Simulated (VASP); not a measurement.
Runs of VASP 6.6.1 on MgCd. It takes space group Pm-3m (No. 221, cubic). The conventional cell has a = 3.473 Å, b = 3.473 Å, c = 3.473 Å, α = 90.00°, β = 90.00°, γ = 90.00°. Mg (site symmetry m-3m) is surrounded by 8 Cd at 3.01 Å. Cd (site symmetry m-3m) is surrounded by 8 Mg at 3.01 Å. The cell comes from a database or a generator and needn't be the stable form of this composition.

| task | cell | k mesh | cutoff (eV) | smearing | gap on the mesh (eV) | pressure (GPa) | relaxed volume (Å³/atom) |
| --- | --- | --- | --- | --- | --- | --- | --- |
| relaxation of cell and atoms | relaxed from: cell and atoms relaxed tightly for response | 12 × 12 × 12 | 600 | fermi-dirac 0.15 eV | none | 0.0 | 20.61 |
| single point | Pm-3m, 20.95 Å³/atom | 6 × 6 × 6 | 520 | gaussian 0.1 eV | none | -0.8 | - |
| single point | cell and atoms relaxed tightly for response | 12 × 12 × 12 | 520 | fermi-dirac 0.15 eV | none | 0.0 | - |
| single point | Pm-3m, 20.57 Å³/atom | 12 × 12 × 12 | 520 | gaussian 0.1 eV | none | 0.0 | - |
| relaxation of cell and atoms | relaxed | 12 × 12 × 12 | 600 | gaussian 0.1 eV | none | 0.0 | (a) |

Alike in all rows: level PBEsol; potentials or basis VASP PAW PBE potentials, release 64 (Mg, Cd); no spin polarisation.

Problem. Fill in the values left out.

Solution. (a) 20.56.

Caveats: the PAW data sets were made with another functional, which shifts forces and pressure a little.

A k mesh can miss the band edges, and the runs leave out spin-orbit coupling on Cd.

A gap of «none» marks a metal or a gap under the smearing width.

Wall-clock times with 2 atoms in the input: PBEsol single point (3 runs), 11 to 26 s each; PBEsol cell relaxation (2 runs), 39 to 58 s each. They ran on one MPI rank of Intel Xeon Platinum 8488C (Sapphire Rapids). Launch command: `mpirun -np 1 vasp_std > vasp.out`. Each time covers all that its run computed. The hosts were shared, so the times are rough.
